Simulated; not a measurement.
Crystal: TePd.

```
Te Pd
1.0
     4.15210    0.00000    0.00000
    -2.07605    3.59582    0.00000
     0.00000    0.00000    5.67190
Te Pd
2 2
Direct
  0.66667 0.33333 0.75000
  0.33333 0.66667 0.25000
  0.00000 0.00000 0.50000
  0.00000 0.00000 0.00000
```

```yaml
Program: an electronic-structure code
Task: single point
Functional: PBE
Potentials_or_basis: all-electron LAPW, scalar-relativistic
Cutoff: 256 eV (chosen from the basis error)
Basis_error_allowed: 0.001 eV/atom
k_mesh: 7 × 7 × 5
Occupations: fermi-dirac, width 0.05 eV
Spin: no spin polarisation
```

On this cell: pressure 4.6 GPa; largest force under 0.003 eV/Å; band gap on the k mesh none (metal or under the smearing width).

The same run follows on a disturbed copy (atoms moved at random, drawn with an rms of 0.05 Å):

```
Te Pd
1.0
     4.15210    0.00000    0.00000
    -2.07605    3.59582    0.00000
     0.00000    0.00000    5.67190
Te Pd
2 2
Cartesian
  2.0794 1.2128 4.2479
  0.0072 2.4001 1.3812
  0.0391 0.0422 2.8856
  -0.0661 0.0167 0.0029
```

What does the disturbed cell give?

The energy (extrapolated to zero smearing) moves by +6.9 meV/atom; pressure 4.9 GPa; largest force 0.468 eV/Å; band gap on the k mesh none (metal or under the smearing width).

Forces on the atoms (eV/Å):
```
Te  -0.041  0.084  0.036
Te  -0.134  0.084  0.261
Pd  -0.064 -0.114 -0.449
Pd   0.239 -0.054  0.152
```

Stress tensor (GPa, compression positive):
```
 5.11  0.20  0.01
 0.20  4.97 -0.01
 0.01 -0.01  4.54
```

Of two timed runs behind this (PBE single point; inputs of 4 atoms), the shorter took 19 s of wall time and the longer 3.2 min, on 2 threads of Arm Neoverse V1. Launch command: `dft run input.yaml --threads 2 --pin off --max-ram 6144MiB --backend cpu --events-out ev --progress --plain --runs-dir out`. The hosts were shared with other jobs. The program was a development build.
